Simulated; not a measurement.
# MoP: strain and displacement

```yaml
crystal:
  lattice:
    - [3.22300, 0.00000, 0.00000]
    - [-1.61150, 2.79120, 0.00000]
    - [0.00000, 0.00000, 3.19100]
  atoms:
    - { symbol: Mo, position: [0.00000, 0.00000, 0.00000] }
    - { symbol: P, position: [0.33333, 0.66667, 0.50000] }
```

Atoms are numbered in the order listed.

The cell is COD entry 1539074, as deposited and not checked against the literature; nothing was relaxed.

Spin polarisation is left out, and whether a magnetic state lies lower isn't shown here.

All numbers below come from DFT, PBE, all-electron LAPW, scalar-relativistic.

Settings: a Γ-centred 12×12×10 k mesh, Fermi–Dirac smearing of 0.03 eV, basis error target 0.25 meV/atom, no spin polarisation.

The unchanged cell is at 2.66 GPa, so energy changes include a term −P ΔV where the volume moves.

In a metal, stresses and small energies carry noise from the k mesh.

x, y and z are the Cartesian axes of the cell as listed; fractional coordinates follow a strain, and an engineering shear is twice the off-diagonal strain component.

With z strained by +4 % at fixed volume: energy change +30 meV/atom; stress change (xx, yy, zz, yz, xz, xy) 3.16, 3.16, -12.16, 0.00, 0.00, 0.00 GPa, compression positive.

**Question.** With this change (x and y strained by +1.5 %, z held), what becomes of the energy and stress?

**Answer.** Energy change +2 meV/atom; stress change (xx, yy, zz, yz, xz, xy) -6.81, -6.81, -4.38, 0.00, 0.00, 0.00 GPa, compression positive.

With atom 2 (P) moved by (0.1155, 0.1155, 0.1155) Å: energy change +147 meV/atom; stress change (xx, yy, zz, yz, xz, xy) 8.73, -1.72, 5.95, 3.50, 4.52, 5.12 GPa, compression positive; change of the force on P2 (-1.931, -1.677, -1.691) eV/Å.

**Question.** What force constant does this one finite step give for P2 along its displacement (all its periodic images move with it)?

**Answer.** k = −ΔF·u/|u|² = 15.30 eV/Å², so the force pulls the atom back.

Cost: 4 timed runs behind this (inputs of 2 atoms) took 22 s to 2.8 min of wall time each, on one thread (processor not recorded). The program was a development build.
